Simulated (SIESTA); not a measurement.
Runs of SIESTA 5.4.2 on AlAs. It takes space group F-43m (No. 216, cubic). The conventional cell has a = 5.661 Å, b = 5.661 Å, c = 5.661 Å, α = 90.00°, β = 90.00°, γ = 90.00°. As (site symmetry -43m) is surrounded by 4 Al at 2.45 Å. Around Al (site symmetry -43m) lie 4 As at 2.45 Å. 

| task | level | potentials or basis | gap on the mesh (eV) | pressure (GPa) | V0 of scaled cells (Å³/atom) | B0 (GPa) |
| --- | --- | --- | --- | --- | --- | --- |
| band structure | vdW-DF-cx | PseudoDojo 0.4 standard (PBE files), DZP (energy shift 0.003 Ry; two zetas on semicore shells) | 1.55 | (a) | - | - |
| band structure | LDA | PseudoDojo 0.4 standard (LDA files), DZP (energy shift 0.003 Ry; two zetas on semicore shells) | 1.47 | -0.5 | - | - |
| equation of state | LDA | PseudoDojo 0.4 standard (LDA files), DZP (energy shift 0.003 Ry; two zetas on semicore shells) | - | - | 22.53 | (b) |
| band structure | BLYP | PseudoDojo 0.4 standard (PBE files), DZP (energy shift 0.003 Ry; two zetas on semicore shells) | 1.88 | 6.0 | - | - |
| band structure | PBEsol | PseudoDojo 0.4 standard (PBEsol files), DZP (energy shift 0.003 Ry; two zetas on semicore shells) | 1.45 | 1.4 | - | - |
| equation of state | PBEsol | PseudoDojo 0.4 standard (PBEsol files), DZP (energy shift 0.003 Ry; two zetas on semicore shells) | - | - | 23.10 | 74 |
| band structure | AM05 | PseudoDojo 0.4 standard (PBEsol files), DZP (energy shift 0.003 Ry; two zetas on semicore shells) | 1.53 | 1.4 | - | - |
| single point | PBEsol | PseudoDojo 0.4 standard (PBEsol files), DZP (energy shift 0.003 Ry; two zetas on semicore shells) | 1.45 | 1.4 | - | - |

Alike in all rows: no spin polarisation; cell as given; k mesh 8 × 8 × 8; smearing fermi-dirac 0.05 eV; grid cutoff 500 Ry; energy shift 0.003 Ry.

Problem. Fill in the values left out.

Solution. (a) 2.3; (b) 76.

Caveats: the basis of atomic orbitals isn't converged, which shifts pressures, moduli and gaps; the potentials were made for another functional, which shifts forces and pressure (some runs).

A k mesh can miss the band edges, and the runs leave out spin-orbit coupling on As.

Runs at the PBE level aren't shown here.

Run times: 8 timed runs behind this (inputs of 2 atoms) took 25 s to 4.9 min of wall time each (median 32 s), on one thread of AMD EPYC 9R45 (Zen 5) or Arm Neoverse V1. For example: LDA band structure, 25 s; PBEsol band structure, 26 s; AM05 band structure, 28 s; vdW-DF-cx band structure, 37 s; LDA equation of state, 2.9 min; PBEsol equation of state, 4.9 min. The times give a sense of scale, and aren't a controlled comparison. The hosts were shared with other jobs.
